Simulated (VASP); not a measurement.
Crystal: MgTe.

```
Te Mg
1.0
     4.52000    0.00000    0.00000
    -2.26000    3.91443    0.00000
     0.00000    0.00000    7.33000
Te Mg
2 2
Direct
  0.66667 0.33333 0.88500
  0.33333 0.66667 0.38500
  0.66667 0.33333 0.50000
  0.33333 0.66667 0.00000
```

| Item | Value |
| --- | --- |
| Program | VASP 6.6.1 |
| Task | relaxation of cell and atoms |
| Functional | BLYP |
| Dispersion | D4 |
| Potentials or basis | VASP PAW PBE potentials, release 64 (Te, Mg) |
| Cutoff | 600 eV |
| k mesh | 7 × 7 × 4 |
| Occupations | fermi-dirac, width 0.05 eV |
| Spin | no spin polarisation |

At the start: pressure 0.9 GPa; volume 32.42 Å³/atom.

Problem. How do energy, volume and symmetry change on relaxing?

Solution. Over 7 steps the energy falls by 5.6 meV/atom and the volume is 33.09 Å³/atom (+2.0 %); space group P6_3mc (No. 186, to 0.05 Å).

The path:
```tsv
step	energy change (eV)	largest force (eV/Å)	pressure (GPa)	volume (Å³)
1	0.0000	0.2459	0.87	129.69
2	-0.0171	0.0722	-0.17	133.01
3	-0.0171	0.0823	-0.12	132.81
4	-0.0187	0.0553	-0.04	132.52
5	-0.0203	0.0135	0.17	131.83
6	-0.0213	0.0106	0.12	131.98
7	-0.0224	0.0051	0.02	132.35
```

Final structure:
```cif
data_structure
_symmetry_space_group_name_H-M 'P 1'
_symmetry_Int_Tables_number 1
_cell_length_a 4.5391
_cell_length_b 4.5391
_cell_length_c 7.4173
_cell_angle_alpha 90.000
_cell_angle_beta 90.000
_cell_angle_gamma 120.000
_cell_volume 132.35
loop_
_atom_site_label
_atom_site_type_symbol
_atom_site_fract_x
_atom_site_fract_y
_atom_site_fract_z
_atom_site_occupancy
Te1 Te 0.66667 0.33333 0.88010 1
Te2 Te 0.33333 0.66667 0.38010 1
Mg1 Mg 0.66667 0.33333 0.50490 1
Mg2 Mg 0.33333 0.66667 0.00490 1
```

Caveat: the PAW data sets were made with another functional, which shifts forces and pressure a little.

Cost: the BLYP+D4 cell relaxation behind this (4 atoms in its input) took 4.6 min of wall time on one MPI rank of AMD EPYC 9R45 (Zen 5). Launch command: `mpirun -np 1 vasp_std > vasp.out`. The host was shared, so the time is rough.
